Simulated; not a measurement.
Runs of the program on ZrSiS. The structure is tetragonal, space group P4/nmm (No. 129). Conventional cell: a = 3.544 Å, b = 3.544 Å, c = 8.055 Å, α = 90.00°, β = 90.00°, γ = 90.00°. Zr (site symmetry 4mm) is surrounded by 5 S at 2.65 to 2.82 Å and 4 Si at 2.82 Å. S (site symmetry 4mm) has 5 Zr at 2.65 to 2.82 Å as nearest neighbours. Around Si (site symmetry -4m2) lie 4 Si at 2.51 Å and 4 Zr at 2.82 Å.

| task | level | spin | cell | k mesh | smearing | points for each segment of the path | gap on the mesh (eV) | pressure (GPa) | relaxed volume (Å³/atom) | largest force (eV/Å) |
| --- | --- | --- | --- | --- | --- | --- | --- | --- | --- | --- |
| single point | PBEsol | off | as given | 8 × 8 × 4 | gaussian 0.05 eV | - | none | -2.4 | - | 0.26 |
| relaxation of cell and atoms | BLYP+D3(BJ) | off | relaxed | 8 × 8 × 4 | fermi-dirac 0.05 eV | - | none | 0.0 | (a) | - |
| relaxation of cell and atoms | BLYP+D4 | off | relaxed | 8 × 8 × 4 | fermi-dirac 0.05 eV | - | none | 0.0 | 17.17 | - |
| band structure | PBEsol+D3(BJ) | SOC, no magnetisation | as given | 6 × 6 × 3 | fermi-dirac 0.02 eV | 14 | - | -6.7 | - | (b) |

Alike in all rows: potentials or basis built-in PAW; cutoff (eV) 420.

Q: Fill in the values left out.

A: (a) 16.65; (b) 0.24.

Caveats: the PAW data sets come from PBE, with cores solved anew for the run's functional, which leaves a small shift of forces and pressure; pairwise dispersion overbinds metals, which lowers pressure and volume (some runs); the plane-wave basis is chosen anew once the cell has moved, so the energies of steps on either side of that aren't comparable (some runs).

A k mesh can miss the band edges, and rows without SOC leave out spin-orbit coupling on Zr.

A gap of «none» marks a metal or a gap under the smearing width.

Runs at the PBE level aren't shown here.

Wall time of the runs with 6 atoms in the input: PBEsol single point, 2 s; BLYP+D4 cell relaxation, 14 s; BLYP+D3(BJ) cell relaxation, 14 s; PBEsol+D3(BJ) band structure with spin-orbit coupling, 54 s. They ran on 2 threads of Intel Xeon 6975P-C (Granite Rapids). Launch command: `dft run input.yaml --threads 2 --pin off --max-ram 5632MiB --backend cpu --events-out ev --progress --plain --runs-dir out`. Each time covers all that its run computed. The hosts were shared with other jobs. The program was a development build.
